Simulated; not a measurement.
A (010) slab of Ge2Pt (Pnnm (No. 58)), 12 planes, outer planes Ge (top) and Ge (bottom), with 12 atoms (Ge8Pt4) in a surface cell of A = 17.463 Å², as cut from the bulk:

```
CELL_PARAMETERS angstrom
2.99810 0.00000 0.00000
0.00000 5.82482 0.00000
0.00000 0.00000 26.01111
ATOMIC_POSITIONS crystal
Ge 0.00000 0.16929 0.28834
Pt 0.50000 0.50000 0.31913
Ge 0.00000 0.83071 0.34991
Ge 0.50000 0.33071 0.40892
Pt 0.00000 0.00000 0.43971
Ge 0.50000 0.66929 0.47050
Ge 0.00000 0.16929 0.52950
Pt 0.50000 0.50000 0.56029
Ge 0.00000 0.83071 0.59108
Ge 0.50000 0.33071 0.65009
Pt 0.00000 0.00000 0.68087
Ge 0.50000 0.66929 0.71166
```

Computed with DFT PBE, scalar-relativistic, plane waves, PAW. Settings: cutoff 420 eV, Γ-centred mesh 12×6×1 on the computed 12-atom cell, Gaussian smearing of 0.10 eV; no spin polarisation.

Against the same 12 atoms in the bulk, the slab as cut lies 2.321 eV higher and the relaxed slab 2.216 eV higher.

Task: Work out the surface energy before and after relaxation.

Result: The slab has two faces, so γ = (E_slab − N·E_bulk)/(2A), the mean of both. As cut: 2.321/(2 × 17.463) = 0.0665 eV/Å², and 1 eV/Å² = 16.02 J/m², so γ = 1.06 J/m². Relaxed: 2.216/(2 × 17.463) = 0.0634 eV/Å² = 1.02 J/m². Relaxation recovers 5 % of the cost of cutting.

Task: What is the ideal work of this cut, per area?

Result: Griffith's ideal work is 2γ: 2.13 J/m² if the new faces stay rigid, 2.03 J/m² if they relax. Other cuts parallel to this plane can cost less. One thickness was run, 12 planes, so γ can still shift with it.

Wall times, where recorded: PBE cell relaxation (6 atoms), 78 s on one thread; PBE single point (2 runs, 6 to 12 atoms), 33 s to 2.1 min each on 1 to 2 threads; PBE relaxation (12 atoms), 8.9 min on 2 threads. They ran on various AMD EPYC and Arm Neoverse processors. This isn't a like-for-like benchmark. The hosts were shared, and the program was a development build.
